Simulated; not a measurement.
**NaNiO2: single point with PBEsol**

NaNiO2:

```
CELL_PARAMETERS angstrom
2.66500 -1.43000 0.00000
2.66500 1.43000 0.00000
-1.95766 0.00000 5.23600
ATOMIC_POSITIONS crystal
Ni 0.99686 0.00107 0.00161
Na 0.50137 0.49662 0.49608
O 0.73771 0.69765 0.20227
O 0.28033 0.29440 0.79921
```

The cell isn't the ideal one: atoms moved at random, drawn with an rms of 0.05 Å.

* Program: an electronic-structure code
* Task: single point
* Functional: PBEsol
* Potentials or basis: built-in PAW
* Cutoff: 420 eV (not typed: the program's choice for these potentials)
* k mesh: 11 × 11 × 5
* Occupations: fermi-dirac, width 0.05 eV
* Spin: collinear spin, ferromagnetic start
* Starting moments: [1.0, 0.0, 0.0, 0.0] μB

| Item | Value |
| --- | --- |
| Pressure | -5.1 GPa |
| Largest force | 0.993 eV/Å |
| Band gap on the k mesh | none (metal or under the smearing width) |
| Net moment | 1.00 μB per cell |
| Absolute moment | 1.03 μB per cell |
| Site moments | Ni +0.70; Na +0.00; O +0.12 μB |

Forces in eV/Å, atoms in the order of the input:
```
Ni   0.144 -0.400 -0.103
Na   0.031 -0.043  0.159
O   -0.194  0.496 -0.838
O    0.019 -0.054  0.782
```

Stress tensor (GPa, compression positive):
```
-2.79 -0.08 -1.04
-0.08 -6.29  1.14
-1.04  1.14 -6.36
```

Levels at points of the mesh, in eV from the Fermi level:
Spin up:
| k point | band 18 | band 19 | band 20 | band 21 | band 22 | band 23 |
| --- | --- | --- | --- | --- | --- | --- |
| (0.00, 0.00, 0.00) | -1.95 | -1.54 | 0.05 | 0.86 | 3.47 | 7.28 |
Spin down:
```csv
k point,band 15,band 16,band 17,band 18,band 19,band 20,band 21,band 22,band 23,band 24
"(0.00, 0.00, 0.00)",-2.06,-1.84,-1.68,-1.59,-1.03,1.00,1.38,3.63,7.36,9.58
```

It took 23 s on 2 threads of Intel(R) Xeon(R) 6975P-C (Granite Rapids) (shared host), peak memory 0.8 GiB.

Caveat: the pressure holds a Pulay correction of +0.7 GPa for the finite cutoff; a cell with one magnetic atom can't hold antiferromagnetic order, which such compounds often take; semilocal functionals often make such compounds metallic where correlation or magnetic order opens a gap, which also shifts bond lengths; the PAW data sets come from PBE, with cores solved anew for the run's functional, which leaves a small shift of forces and pressure.
